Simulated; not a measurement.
CsI: course of a relaxation

These are results of an electronic-structure code, DFT PBEsol, scalar-relativistic, plane waves, PAW, not measurements. Run with 420 eV cutoff, 6×6×6 k-mesh, Gaussian smearing of 0.02 eV, no spin polarisation.

What was changed: relaxed at 1 GPa.

Input:

```yaml
crystal:
  lattice:
    - [0.0, 3.806397419, 3.806397419]
    - [3.806397419, 0.0, 3.806397419]
    - [3.806397419, 3.806397419, 0.0]
  atoms:
    - { symbol: Cs, position: [0.0, 0.0, 0.0] }
    - { symbol: I, position: [0.5, 0.5, 0.5] }
basis:
  ecutwfc: 420
kpoints:
  mp_grid: { grid: [6, 6, 6] }
hamiltonian:
  xc: pbesol
scf:
  occupations: { method: gaussian, width: 0.02 }
output:
  forces: true
  stress: true
  eigenvalues: true
relax:
  adjacent_minimum: "off"
  f_tol: 0.008
  max_steps: 50
  cell: { stress_tol: 0.08, p_target: 1.0 }
```

F is the free energy. Steps run on the plane waves of an earlier cell, but the last one, and at times one on the way, on a freshly chosen basis, so a repeated geometry can differ a little in energy. The relaxation lowers the enthalpy F + PV at the target pressure, so F itself can rise.

Steps:

| step | F − F(1) (eV) | largest force component (eV/Å) | V (Å³/atom) | P (GPa) |
| --- | --- | --- | --- | --- |
| 1 | 0.0000 | 0.000 | 55.150 | 0.11 |
| 2 | 0.0059 | 0.000 | 53.431 | 0.47 |
| 3 | 0.0278 | 0.000 | 51.116 | 1.09 |
| 4 | 0.0240 | 0.000 | 51.407 | 1.00 |
| 5 | 0.0244 | 0.000 | 51.407 | 1.00 |

Relaxed structure:

```yaml
crystal:
  lattice:
    - [0.00000, 3.71826, 3.71826]
    - [3.71826, 0.00000, 3.71826]
    - [3.71826, 3.71826, 0.00000]
  atoms:
    - { symbol: Cs, position: [0.00000, 0.00000, 0.00000] }
    - { symbol: I, position: [0.50000, 0.50000, 0.50000] }
```

The structure is cubic, space group Fm-3m (No. 225). Conventional cell: a = 7.437 Å, b = 7.437 Å, c = 7.437 Å, α = 90.00°, β = 90.00°, γ = 90.00°. Around Cs (site symmetry m-3m) lie 6 I at 3.72 Å. I (site symmetry m-3m) has 6 Cs at 3.72 Å as nearest neighbours.

The run converged. The run took of the order of 12 core-seconds.